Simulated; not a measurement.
Computed with DFT PBE, scalar-relativistic, plane waves, PAW. Settings: cutoff 420 eV, Γ-centred meshes spaced at most about 0.3 Å⁻¹, and about 0.25 Å⁻¹ or finer for metals (2π included), Gaussian smearing. No spin polarisation.

Temperature and zero-point effects are left out.

Question: Which of these relaxed structures of InGaAs2 is the lowest in energy?
A.

```xyz
4
Lattice="4.7148 0.0000 0.0000 -2.3574 4.0831 0.0000 0.0000 0.0000 5.7938" Properties=species:S:1:pos:R:3 pbc="T T T"
In    0.0000    0.0000    3.3926
Ga    0.0000    0.0000    0.4250
As    0.0000    2.7221    1.6616
As    2.3574    1.3610    1.6616
```

B.

```xyz
4
Lattice="2.1103 1.2184 6.9136 -2.1103 1.2184 6.9136 0.0000 -2.4367 6.9136" Properties=species:S:1:pos:R:3 pbc="T T T"
In    0.0000    0.0000   12.9527
Ga    0.0000    0.0000    2.5896
As    0.0000    0.0000    0.1065
As    0.0000    0.0000   10.2773
```

C.

```xyz
4
Lattice="5.6342 0.0000 0.0000 0.0000 5.6342 0.0000 0.0000 0.0000 2.8068" Properties=species:S:1:pos:R:3 pbc="T T T"
In    2.8171    2.8171    1.4034
Ga    0.0000    0.0000    1.4034
As    2.8171    0.0000    1.4034
As    0.0000    2.8171    1.4034
```

Answer: B. The next of these, C, lies 0.37 eV/atom higher. Forms: B R3m; C P4/mmm; A P6mm. Counting As atoms around Ga and In (those within 1.25 times the shortest such distance or 1.15 times the sum of covalent radii, 1.27 where that leaves under three; the shortest distance is added where it exceeds 1.18 times the sum of covalent radii): B has In 4, Ga 4; C has In 4, Ga 4; A has In 6 from 3.2 Å, Ga 6 from 3.0 Å. Origin: A and C, invented; B, reached from a Materials Project cell. The lowest form computed isn't among them: it has In and Ga ordered on zinc blende sites, space group P-4m2 (No. 115), 26.6 Å³/atom, is reached from a Materials Project cell and lies 9 meV/atom below the best shown.

Cells relaxed within their symmetry can be saddle points. Some structure types and database cells were kept out of the candidates from the start, so a known form may be missing.
